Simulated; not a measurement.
## Property card for KNiF3

Computed with DFT PBE, scalar-relativistic, plane waves, PAW.

Plane waves to 420 eV, a k mesh through Γ of 8×8×8 on the computed 5-atom cell and Gaussian smearing (0.02 eV); collinear spin from starting moments 0 1.86 0 0 0 μB.

The structure is relaxed at this level of theory with its symmetry kept. Whether it is the stable form of this composition wasn't checked.

Symmetry: Pm-3m, No. 221, cubic system. The conventional cell has a = 4.080 Å, b = 4.080 Å, c = 4.080 Å, α = 90.00°, β = 90.00°, γ = 90.00°. Around K (site symmetry m-3m) lie 12 F at 2.88 Å. Ni (site symmetry m-3m) is surrounded by 6 F at 2.04 Å. Around F (site symmetry 4/mmm) lie 2 Ni at 2.04 Å.

```json
{"Volume per atom": "91.6 bohr³", "Formation energy from the elements' standard states (uncorrected)": "-2.166 eV/atom", "Kohn–Sham band gap": "0.81 eV, indirect from R to Γ", "Löwdin character of the top 1 eV of the valence band": "Ni 3d 81 %, F 2p 18 %", "Löwdin character of the lowest 1 eV of the conduction band": "Ni 3d 88 %, F 2p 8 % (semilocal functionals without a Hubbard U place empty 3d levels too low)", "Electron masses at the edge by Cartesian direction of the standard setting (m_e; degenerate bands sorted by energy; no spin-orbit coupling)": "x: over 30, 0.77; y: over 30, 0.77; z: over 30, 0.77", "Hole masses at the edge by Cartesian direction of the standard setting (m_e; degenerate bands sorted by energy; no spin-orbit coupling)": "x: over 30, 0.59; y: over 30, 0.59; z: over 30, 0.59", "Bulk modulus": "74 GPa", "Its pressure derivative": "4.7", "Electronic dielectric constant xx, yy, zz of the standard setting (independent particles)": "2.7, 2.7, 2.7", "Bader charges (e)": "K (1 in the cell) 0.89, Ni (1 in the cell) 1.40, F (3 in the cell) -0.76", "Total moment": "2.00 μB per cell", "Site moments (μB; atoms counted from 1 over the whole cell)": "Ni (atom 2) 1.69, F (atom 3) 0.08, F (atom 4) 0.08, F (atom 5) 0.08"}
```

Only this magnetic start was tried.

Symmetry holds off the tilts and polar distortions that many cubic perovskites undergo.

Cost: 12 runs of about 7.9 core-minutes in all, on AMD EPYC 7R43 (Zen 3) (shared hosts).